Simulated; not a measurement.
MnAu under changes of volume

One of the cells (16.503 Å³/atom); the others are scaled copies at fixed shape and fractional positions:

```
CELL_PARAMETERS angstrom
3.20776 0.00000 0.00000
0.00000 3.20776 0.00000
0.00000 0.00000 3.20776
ATOMIC_POSITIONS crystal
Au 0.00000 0.00000 0.00000
Mn 0.50000 0.50000 0.50000
```

The cell comes from a database or a generator and needn't be the stable form of this composition.

- Program: an electronic-structure code
- Functional: LDA
- Potentials or basis: built-in PAW
- Cutoff: 420 eV (not typed: the program's choice for these potentials)
- k mesh: 8 × 8 × 8
- Occupations: fermi-dirac, width 0.05 eV
- Spin: collinear spin, ferromagnetic start
- Starting moments: [0.0, 4.0] μB

| volume (Å³/atom) | energy over the lowest point (meV/atom) | pressure (GPa) | moment (μB per cell) |
| --- | --- | --- | --- |
| 15.513 | 0.00 | -4.9 | 3.85 |
| 15.843 | 13.22 | -7.7 | 3.87 |
| 16.173 | 31.52 | -9.9 | 3.91 |
| 16.503 | 53.96 | -11.7 | 3.96 |
| 16.834 | 79.63 | -13.1 | 4.03 |
| 17.164 | 107.85 | -14.4 | 4.08 |
| 17.494 | ? | ? | ? |

Problem. What does the run at 17.494 Å³/atom give?

Solution. Energy over the lowest point 138.60 meV/atom; pressure -15.6 GPa; moment 4.13 μB per cell.

Worked out: A Birch-Murnaghan fit of order 3 (a polynomial in V^(-2/3)) to the other rows has no minimum within the range. It gives 137.94 meV/atom at 17.494 Å³/atom, against the run's 138.60, and -dE/dV = -15.0 GPa, against -15.6. A parabola through the other rows of the moment, of slope 0.247 μB per Å³/atom there, extrapolates to 4.16 μB, against the run's 4.13.

Energies are extrapolated to zero smearing.

Caveats: the PAW data sets come from PBE, with cores solved anew for the run's functional, which leaves a small shift of forces and pressure.

Cost: 7 timed runs behind this (LDA single point; inputs of 2 atoms) took 6.8 to 15 s of wall time each (median 8.9 s), on 2 threads of Intel Xeon at 2.5 GHz (Skylake/Cascade Lake). Launch command: `dft run input.yaml --threads 2 --pin off --max-ram 5632MiB --backend cpu --events-out ev --progress --plain --runs-dir out`. The hosts were shared with other jobs. The program was a development build.
